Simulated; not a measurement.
## Sn: a faulty run and its cure

The input below was meant for crystalline Sn, with PBE, plane waves and PAW.

```yaml
crystal:
  lattice:
    - [-3.0060830308, 3.0060830308, 5.5097821712]
    - [3.0060830308, -3.0060830308, 5.5097821712]
    - [3.0060830308, 3.0060830308, -5.5097821712]
  atoms:
    - { symbol: Sn, position: [0.0, 0.0, 0.0] }
basis:
  ecutwfc: 420
kpoints:
  mp_grid: { grid: [6, 6, 6] }
hamiltonian:
  xc: pbe
scf:
  occupations: { method: gaussian, width: 0.1 }
  max_iter: 71
output:
  forces: true
  stress: true
  eigenvalues: true
```

Command:

```bash
dft run input.yaml --threads 1 --pin off --max-ram 2560MiB --backend cpu --events-out ev --progress --plain --runs-dir out
```

Output, shortened (HF is the Harris–Foulkes energy, dr2 the density residual in eV):

```text
Crystal: 1 atom, lattice volume = 199.157 Å³
Basis set: ecut = 420 eV, 3883 PW (Γ), exchange–correlation on 96×96×96 points (8 copies of the dense FFT grid, shifted against one another)
Bands: 11, of which v1, the nominal top of the filled ones, is band 7 counted from 1 (6 counted from 0)
Symmetry: 16 space group operations
Space group: I4/mmm (ITA 139), of the structure as read, at distance tolerance 5.8e-5 Å
k-points: 30 of 216
Initial density: superposition of atomic densities, corrected by the library's trained network
SCF iter   1: HF=-6020.863835 eV  Δρ=3.03e-3  dr2=5.76e-2
SCF iter   2: HF=-6020.854044 eV  Δρ=2.22e-3  dr2=2.05e-2
SCF iter   3: HF=-6020.853794 eV  Δρ=1.26e-3  dr2=9.56e-3
SCF iter   4: HF=-6020.853871 eV  Δρ=3.15e-4  dr2=9.63e-4
SCF iter   5: HF=-6020.853858 eV  Δρ=8.03e-5  dr2=3.59e-5
SCF iter   6: HF=-6020.853869 eV  Δρ=3.95e-5  dr2=4.93e-6
SCF iter   7: HF=-6020.853869 eV  Δρ=9.25e-6  dr2=2.58e-7
SCF iter   8: F=-6020.853870 eV  HF=-6020.853870 eV  Δρ=3.04e-6  dr2=2.30e-8
SCF 1 converged in 8 iterations: F = -6020.853870 eV  dr2 = 2.30e-8
SCF converged after 8 iterations
Free energy (F): -6020.853870 eV
E sigma→0 (E₀):  -6020.833556 eV
Entropy (-TS):   -0.040628 eV (-40.628 meV/atom)
Fermi energy:    -1.780224 eV
--- Forces (eV/Å), atoms counted from 1 ---
  atom   1  Sn     0.00000000     0.00000000     0.00000000
--- Stress (GPa, compression-positive) ---
       -0.786122      -0.000000      -0.000000
       -0.000000      -0.786122      -0.000000
        0.000000       0.000000      -0.444238
  P = ⅓ Tr σ = -0.6722 GPa (-6.722 kbar)
```

**Question.** The run converged, but its numbers aren't those of the intended crystal and state. Why?

**Answer.** The fault is lattice vectors in bohr read as angstrom. Every length is 1.89 times too long, so the atoms are nearly free. The cure is the vectors in angstrom.

Mended input, as a difference (which also takes the mesh and iteration limit of the reference run):

```diff
 crystal:
   lattice:
-    - [-3.0060830308, 3.0060830308, 5.5097821712]
-    - [3.0060830308, -3.0060830308, 5.5097821712]
-    - [3.0060830308, 3.0060830308, -5.5097821712]
+    - [-1.59075, 1.59075, 2.91565]
+    - [1.59075, -1.59075, 2.91565]
+    - [1.59075, 1.59075, -2.91565]
 kpoints:
-  mp_grid: { grid: [6, 6, 6] }
+  mp_grid: { grid: [18, 18, 18] }
 scf:
-  max_iter: 71
```

With the mended input the run converges and gives no gap, a pressure of -1.63 GPa. The faulty run's energy lay 3.27 eV per atom higher.

Time of the mended run: 10 s on 1 thread of Intel(R) Xeon(R) Processor @ 2.70GHz, with other jobs on the host, peak memory 0.46 GiB.

This form isn't the element's structure at ambient conditions.